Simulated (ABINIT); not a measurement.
The system is CeAl.

```
Ce Al
1.0
     3.67336    0.00000    0.00000
     0.00000    3.67336    0.00000
     0.00000    0.00000    3.67336
Ce Al
1 1
Direct
  0.50000 0.50000 0.50000
  0.00000 0.00000 0.00000
```

The cell comes from a database or a generator and needn't be the stable form of this composition.

| Item | Value |
| --- | --- |
| Program | ABINIT 10.8.3 (patched build) |
| Task | single point |
| Functional | PBE |
| Potentials or basis | JTH PAW PBE v2.0 |
| Cutoff | 544 eV |
| k mesh | 7 × 7 × 7 |
| Occupations | fermi-dirac, width 0.05 eV |
| Spin | collinear spin, ferromagnetic start |
| Starting moments | [1.0, 0.0] μB |

On this cell: pressure 0.3 GPa; largest force zero by symmetry; net moment 0.00 μB per cell; site moments not listed; band gap on the k mesh none (metal or under the smearing width).

The same run follows on a disturbed copy (atoms moved at random, drawn with an rms of 0.05 Å):

```
CELL_PARAMETERS angstrom
3.67336 0.00000 0.00000
0.00000 3.67336 0.00000
0.00000 0.00000 3.67336
ATOMIC_POSITIONS crystal
Ce 0.49863 0.49847 0.48421
Al 0.01714 0.00097 0.00091
```

Q: What changes?

A: The energy (extrapolated to zero smearing) moves by -6.7 meV/atom; pressure 0.8 GPa; largest force 0.349 eV/Å; net moment 0.81 μB per cell; site moments Ce +0.67; Al +0.01 μB; band gap on the k mesh none (metal or under the smearing width).

Forces in eV/Å, atoms in the order of the input:
```
Ce   0.257  0.035  0.232
Al  -0.257 -0.035 -0.232
```

Stress tensor (GPa, compression positive):
```
0.79 0.02 0.12
0.02 0.85 0.02
0.12 0.02 0.80
```

The energy falls, though the first cell shows no forces: that form is unstable against this distortion, unless noise or another electronic state is at work.

Caveats: the magnetic or orbital state may not be the lowest; small starting moments can end in a higher magnetic state in this program; spin-orbit coupling is left out, which moves the levels of the heavy elements; without U or exact exchange the f levels are misplaced, which can close gaps and shift moments and volumes.

Timing: of two timed runs behind this (PBE single point; inputs of 2 atoms), the shorter needed 95 s of wall time and the longer 10 min, on one thread of Arm Neoverse V1. Launch command: `abinit run.abi > log 2>&1`. The hosts were shared with other jobs, which can slow a run.
